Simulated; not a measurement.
Wanted: the native input for a run.

- Task: single point
- Functional: PBE
- Potentials or basis: all-electron LAPW, scalar-relativistic
- Cutoff: 248 eV (chosen from the basis error)
- Basis error allowed: 0.001 eV/atom
- k mesh: 8 × 8 × 8
- Occupations: fermi-dirac, width 0.05 eV
- Spin: collinear spin, ferromagnetic start
- Starting moments: [0.0, 4.0] μB

MnAu:

```
Au Mn
1.0
     3.18872    0.00000    0.00000
     0.00000    3.18872    0.00000
     0.00000    0.00000    3.30986
Au Mn
1 1
Direct
  0.00000 0.00000 0.00000
  0.50000 0.50000 0.50000
```

The cell comes from a database or a generator and needn't be the stable form of this composition.

The input as run:

input.yaml

```yaml
crystal:
  lattice:
    - [3.188725, 0.0, 0.0]
    - [0.0, 3.188725, 0.0]
    - [0.0, 0.0, 3.309863]
  atoms:
    - { symbol: Au, position: [0.0, 0.0, 0.0] }
    - { symbol: Mn, position: [0.5, 0.5, 0.5], spin: 4.0 }
kpoints:
  mp_grid: { grid: [8, 8, 8] }
scf:
  occupations: { method: fermi_dirac, width: 0.05 }
hamiltonian:
  xc: pbe
  pseudopotentials: { kind: all_electron, lapw: { basis_error: 0.001 } }
magnetization:
  spin_polarized: true
output:
  forces: true
  stress: true
  eigenvalues: true
  populations: true
```

Potentials or basis: all-electron LAPW, scalar-relativistic.

The run is started by

```sh
$ dft run input.yaml --threads 2 --pin off --max-ram 6144MiB --backend cpu --events-out ev --progress --plain --runs-dir out
```

Results of the run:

- Pressure: -1.5 GPa
- Band gap on the k mesh: none (metal or under the smearing width)
- Net moment: 4.11 μB per cell
- Absolute moment: 4.28 μB per cell
- Site moments: Au +0.06; Mn +4.00 μB

It took 35 s on 2 threads of Intel(R) Xeon(R) Processor @ 2.70GHz, with other jobs on the host, peak memory 0.69 GiB.
